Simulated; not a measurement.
**BeF$_{2}$ in the program, settings compared**

input.yaml:

```yaml
crystal:
  lattice:
    - [2.427393, 4.204364, 0.0]
    - [-2.427393, 4.204364, 0.0]
    - [0.0, 0.0, 5.330357]
  atoms:
    - { symbol: Be, position: [0.5, 0.5, 0.0] }
    - { symbol: Be, position: [0.5, 0.0, 0.33333] }
    - { symbol: Be, position: [0.0, 0.5, 0.66667] }
    - { symbol: F, position: [0.211, 0.211, 0.5] }
    - { symbol: F, position: [0.789, 0.422, 0.83333] }
    - { symbol: F, position: [0.578, 0.211, 0.16667] }
    - { symbol: F, position: [0.789, 0.789, 0.5] }
    - { symbol: F, position: [0.211, 0.578, 0.83333] }
    - { symbol: F, position: [0.422, 0.789, 0.16667] }
  symmetry: { tolerance: 0.0003 }
kpoints:
  mp_grid: { grid: [4, 4, 4], shift: [0, 0, 0] }
magnetization:
  spin_polarized: false
scf:
  occupations: { method: fermi_dirac }
hamiltonian:
  pseudopotentials: { kind: paw }
  xc: pbe
basis:
  ecutwfc: 420
output:
  forces: true
  stress: true
  eigenvalues: true
```

Run with:

```bash
dft run input.yaml --threads 1 --pin off --max-ram 2560MiB --backend cpu --events-out ev --progress --plain --runs-dir out
```

Origin of the cell: a database entry, scaled a little.

The smearing width isn't typed, so it takes its default of 0.1 eV.

Output of this run (shortened):

```
Warning: the atoms were moved onto the symmetric positions of the space group found under crystal.symmetry.tolerance 3.0e-4 (fractional; no operation is sought that the atoms, as they stand i […]
Pseudopotentials: kind: paw
Pseudopotential: Be, paw, valence charge 2, recommended cutoff 420 eV (normal), Be.paw
Pseudopotential: F, paw, valence charge 7, recommended cutoff 420 eV (normal), F.paw
Functional definition: PBE
  exchange = pbe_x(kappa = kappa, mu = beta*pi^2/3)
  correlation = pbe_c(beta = beta)
Crystal: 9 atoms, lattice volume = 108.799 Å³
Basis set: ecut = 420 eV, 2099 PW (Γ), exchange–correlation on 72×72×72 points (8 copies of the dense FFT grid, shifted against one another)
Bands: 33, of which v1, the nominal top of the filled ones, is band 24 counted from 1 (23 counted from 0)
Symmetry: 12 space group operations
Space group: P6222 (ITA 180), of the structure as read, at distance tolerance 1.4e-3 Å
[… 5 lines left out …]
Initial density: superposition of atomic densities (neutral atoms: chi_scale 0, normalization atom), corrected by the library's trained network
Functional: x = pbe(κ = 0.804, μ = 0.219515), c = pbe(β = 0.066725)
SCF iter   1: F=—  HF=-5141.051399 eV  Δρ=7.10e-4  dr2=1.16e-4  defer=12
SCF iter   2: F=—  HF=-5141.052611 eV  Δρ=5.06e-4  dr2=1.12e-4  defer=16
SCF iter   3: F=—  HF=-5141.052638 eV  Δρ=2.53e-4  dr2=2.57e-5  defer=8
SCF iter   4: F=—  HF=-5141.053112 eV  Δρ=7.54e-5  dr2=2.85e-6  defer=8
SCF iter   5: F=-5141.053112 eV  HF=-5141.053112 eV  Δρ=1.06e-5  dr2=5.30e-8  defer=8
SCF iter   6: F=-5141.053112 eV  HF=-5141.053112 eV  Δρ=7.68e-7  dr2=5.31e-10
SCF 1 converged in 6 iterations: F = -5141.053112 eV  dr2 = 5.31e-10
SCF converged after 6 iterations
Free energy (F): -5141.053112 eV
Harris-Foulkes:  -5141.053112 eV  (|F-HF|=5.78e-10)
Internal energy: -5141.053112 eV  (E = F + TS)
E sigma→0 (E₀):  -5141.053112 eV
Fermi energy:    2.222558 eV
--- Per-component energies (eV) ---
  E_band       = -416.557653
  E_kinetic    = 1308.326427
  E_local      = -4416.182752  (includes V_loc(G=0)·N_el)
  E_nonlocal   = 456.260017
  E_hartree    = 1657.459649
  E_xc         = -536.988101
  E_vxc        = -674.431739  (∫ρ·V_xc dr)
  E_paw        = -1385.942764  (= ΣΔE_a)
  E_vpaw       = -405.460789  (= ΣTr[D̂ρ^β])
  E_aug_tail   = 0.012626  (compensation charges beyond the density's cutoff)
  E_ewald      = -2223.998213
  E_smearing   = -0.000000  (= −TS)
  Σ components = -5141.053112   (vs F -5141.053112, Δ=0.00e0)
--- Forces (eV/Å), atoms counted from 1 ---
  atom   1  Be    -0.000000     0.000000    -0.000000
  atom   2  Be    -0.000000     0.000000    -0.000000
  atom   3  Be    -0.000000    -0.000000    -0.000000
  atom   4  F      0.000000    -0.226693     0.000000
  atom   5  F      0.196322    -0.113346     0.000000
  atom   6  F      0.196322     0.113346     0.000000
  atom   7  F      0.000000     0.226693    -0.000000
  atom   8  F     -0.196322     0.113346    -0.000000
  atom   9  F     -0.196322    -0.113346     0.000000
  max |Σ_I F_I| component: 2.78e-17 eV/Å
--- Stress (GPa, compression-positive) ---
        4.006231      -0.000000       0.000000
       -0.000000       4.006231       0.000000
        0.000000      -0.000000       3.818407
  P = ⅓ Tr σ = 3.9436 GPa (39.436 kbar)
```

The same input was run again with these changes:

1. `scf.algorithm` default → direct_min; `kpoints.mp_grid.grid` [4, 4, 4] → [3, 3, 3]
2. `hamiltonian.dispersion` default → d3bj; `scf.algorithm` default → direct_min
3. `kpoints.mp_grid.grid` [4, 4, 4] → [1, 1, 1]; `hamiltonian.xc` pbe → pbesol; `scf.n_extra_bands` default → 1
4. `crystal.lattice` scaled; `scf.max_iter` default → 75

| run | end | SCF iterations | P (GPa) | max force component (eV/Å) | moment (μB) | ΔE(σ→0) (meV/atom) |
| --- | --- | --- | --- | --- | --- | --- |
| base | converged | 6 | 3.94 | 0.227 | – | 0 |
| 1 | converged | 4 | 3.95 | 0.227 | – | -0.05 |
| 2 | converged | 4 | 2.80 | 0.229 | – | – |
| 3 | converged | 6 | 2.71 | 0.495 | – | – |
| 4 | converged | 7 | -3.57 | 0.525 | – | – |

Energies are compared only where functional, datasets, charge and starting cell are the same.

Not properties of the system: run 3 (too coarse or loose: `kpoints.mp_grid.grid` = [1, 1, 1], `scf.n_extra_bands` = 1), run 4 (a lattice typed in bohr).

The base run ran for 3.9 s on 1 thread of Arm Neoverse V1, on a shared host, peak memory 0.3 GiB, from the program's own first density.
